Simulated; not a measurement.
# OsSb2: pressure against volume

OsSb2, Pnnm, a = 5.918 Å, b = 6.649 Å, c = 3.188 Å. The structure is a COD entry; whether it is the stable form wasn't checked. The program: LDA, PAW, 420 eV, Γ-centred 6×6×12 mesh on 6 atoms, Gaussian smearing 0.02 eV; no spin polarisation. Shape and atoms are relaxed at each volume; pressure is positive in compression.

| V (Å³/atom) | P (GPa) |
| --- | --- |
| 18.396 | ? |
| 19.023 | 17.31 |
| 19.650 | 10.50 |
| 20.278 | 4.80 |
| 20.905 | 0.00 |
| 21.532 | -4.00 |
| 22.159 | -7.35 |
| 22.995 | -10.96 |

Q: Take V0 = 20.905 Å³/atom, fit the third-order Birch–Murnaghan form to the other rows, and predict the missing pressure.

A: With the Eulerian strain f = ½[(V0/V)^(2/3) − 1] and y = P/[3f(1 + 2f)^(5/2)], the form is the line y = B0 + 1.5 B0 (B0′ − 4) f. Rows (f, y): 0.03246, 151.9; 0.02107, 149.8; 0.01025, 148.4; -0.00975, 143.7; -0.01905, 141.7; -0.03077, 139.2. Means f = 0.0007017, y = 145.78; Σ(Δf)² = 0.003004, ΣΔfΔy = 0.6107; the slope is their ratio. y = 145.6 + 203.3 f GPa, so B0 = 145.6 GPa and B0′ = 4 + 2 × (203.3)/(3 × 145.6) = 4.93. At V = 18.396, f = 0.04449, y = 154.64 and P = 25.54 GPa. The run gave 25.43 GPa, so the fit is 0.11 GPa too high, a small miss on the scale of the series.

Spin–orbit coupling is left out, which can shift energies with elements as heavy as these.

Wall times with 6 atoms in the input, where recorded: LDA fixed-volume relaxation (6 runs), 51 s to 4 min each; LDA cell relaxation, 5.7 min. They ran on one thread of AMD EPYC 9R45 (Zen 5) or Arm Neoverse V2. This isn't a like-for-like benchmark. The hosts were shared, and the program was a development build.
